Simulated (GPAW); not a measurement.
Crystal: Ti.

```xyz
3
Lattice="4.5674 0.0000 0.0000 -2.2837 3.9555 0.0000 0.0000 0.0000 2.8262" Properties=species:S:1:pos:R:3 pbc="T T T"
Ti    2.2837    1.3185    1.4131
Ti    0.0000    2.6370    1.4131
Ti    0.0000    0.0000    0.0000
```

This isn't the form of Ti at room conditions, which is hcp.

```yaml
Program: GPAW 26.7.0
Task: relaxation of cell and atoms
Functional: PBEsol
Dispersion: D4
Potentials_or_basis: PAW data sets generated in the run's folder for this functional
Cutoff: 600 eV
Basis: pw
k_mesh: 5 × 5 × 7
Occupations: fermi-dirac, width 0.05 eV
Spin: no spin polarisation
```

At the start: pressure -5.2 GPa; volume 17.02 Å³/atom.

Task: How do energy, volume and symmetry change on relaxing?

Result: Over 4 steps the energy falls by 8.5 meV/atom and the volume is 16.26 Å³/atom (-4.5 %); space group P6/mmm (No. 191, to 0.05 Å).

Step by step:
```tsv
step	energy change (eV)	largest force (eV/Å)	pressure (GPa)	volume (Å³)
1	0.0000	0.0000	-5.16	51.06
2	-0.0096	0.0000	-4.33	50.66
3	-0.0250	0.0000	0.17	48.71
4	-0.0254	0.0000	0.01	48.77
```

Final structure:
```cif
data_structure
_symmetry_space_group_name_H-M 'P 1'
_symmetry_Int_Tables_number 1
_cell_length_a 4.4947
_cell_length_b 4.4947
_cell_length_c 2.7875
_cell_angle_alpha 90.000
_cell_angle_beta 90.000
_cell_angle_gamma 120.000
_cell_volume 48.77
loop_
_atom_site_label
_atom_site_type_symbol
_atom_site_fract_x
_atom_site_fract_y
_atom_site_fract_z
_atom_site_occupancy
Ti1 Ti 0.66667 0.33333 0.50000 1
Ti2 Ti 0.33333 0.66667 0.50000 1
Ti3 Ti 0.00000 0.00000 0.00000 1
```

Caveat: the real-space grid changes only in steps as the cell moves; pairwise dispersion overbinds metals, which lowers pressure and volume.

Time and hardware: the PBEsol+D4 cell relaxation behind this (3 atoms in its input) took 97 s on one thread of Arm Neoverse V1. The host was shared, so the time is rough.
